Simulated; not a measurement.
**Two inputs for Al10Si2O19**

Cell: a Materials Project structure (computed, not necessarily an observed phase).

Space group Pm (No. 6); a = 7.5560, b = 2.9390, c = 15.9749 Å, β = 90.70°.

```
site  Wyckoff  site symmetry       x       y       z
 Al1       1a              m  0.9637  0.0000  0.9954
 Al2       1b              m  0.2396  0.5000  0.1140
 Al3       1b              m  0.3415  0.5000  0.4151
 Al4       1b              m  0.6440  0.5000  0.0954
 Al5       1b              m  0.8317  0.5000  0.8306
 Al6       1b              m  0.6444  0.5000  0.5777
 Al7       1b              m  0.7353  0.5000  0.3965
 Al8       1a              m  0.4884  0.0000  0.2560
 Al9       1a              m  0.0091  0.0000  0.5101
Al10       1a              m  0.4942  0.0000  0.7418
Si11       1b              m  0.3337  0.5000  0.9369
Si12       1b              m  0.1296  0.5000  0.6815
 O13       1a              m  0.8607  0.0000  0.4136
 O14       1a              m  0.8510  0.0000  0.8902
 O15       1b              m  0.9789  0.5000  0.7487
 O16       1b              m  0.3588  0.5000  0.2059
 O17       1b              m  0.3283  0.5000  0.7254
 O18       1b              m  0.4287  0.5000  0.0315
 O19       1b              m  0.6202  0.5000  0.3015
 O20       1b              m  0.5531  0.5000  0.4737
 O21       1b              m  0.6177  0.5000  0.7843
 O22       1b              m  0.1558  0.5000  0.4816
 O23       1b              m  0.8328  0.5000  0.0324
 O24       1b              m  0.1220  0.5000  0.9518
 O25       1b              m  0.8734  0.5000  0.5572
 O26       1a              m  0.1216  0.0000  0.0914
 O27       1a              m  0.1295  0.0000  0.6279
 O28       1a              m  0.3420  0.0000  0.3548
 O29       1a              m  0.6316  0.0000  0.1525
 O30       1a              m  0.3846  0.0000  0.8903
 O31       1a              m  0.5801  0.0000  0.6331
```

One atom of each set is listed.

Reference run. Method: Kohn–Sham DFT, PBE, plane waves and PAW, scalar-relativistic, 420 eV cutoff, Γ-centred 3×7×2 k-points, Fermi–Dirac smearing 0.02 eV.

**Question.** The input is changed as follows: `hamiltonian.xc`: pbe → revpbe; `accuracy`: not typed → high. What happens to V_zz (10²¹ V/m²) and η?

**Answer.** 

```csv
site,V_zz reference,η reference,V_zz changed,η changed
Al1,1.08,0.56,1.08,0.55
Al5,0.53,0.95,0.54,0.96
Al6,-0.80,0.17,-0.80,0.18
Si11,2.26,0.60,2.27,0.60
Si12,-3.66,0.59,-3.67,0.59
O13,-4.87,0.18,-4.87,0.18
O15,7.97,0.08,8.07,0.08
O17,-6.35,0.53,-6.41,0.54
O18,-7.48,0.76,-7.52,0.77
O22,-5.36,0.01,-5.42,0.00
O30,10.31,0.70,10.36,0.71
O31,-5.83,0.23,-5.89,0.23
```

The largest change of V_zz is on O15, from 7.97 to 8.07. In per cent, |V_zz| changes by 0 to +1 on Al, 0 on Si, 0 to +1 on O (all sites that start above 0.5). The table leaves out 19 of the 31 sites, with |V_zz| up to 9.64; their tensors move by 0.06 at most along any direction. The statements above cover all sites. SCF iterations: 9 and 12.

Of two timed runs behind this (inputs of 31 atoms), the shorter needed 50 s of wall time and the longer 66 s, on one thread of Intel Xeon 6975P-C (Granite Rapids). Launch command: `dft run input.yaml --threads 1 --pin off --max-ram 2560MiB --backend cpu --events-out ev --progress --plain --runs-dir out`. The hosts were shared with other jobs. The program was a development build.
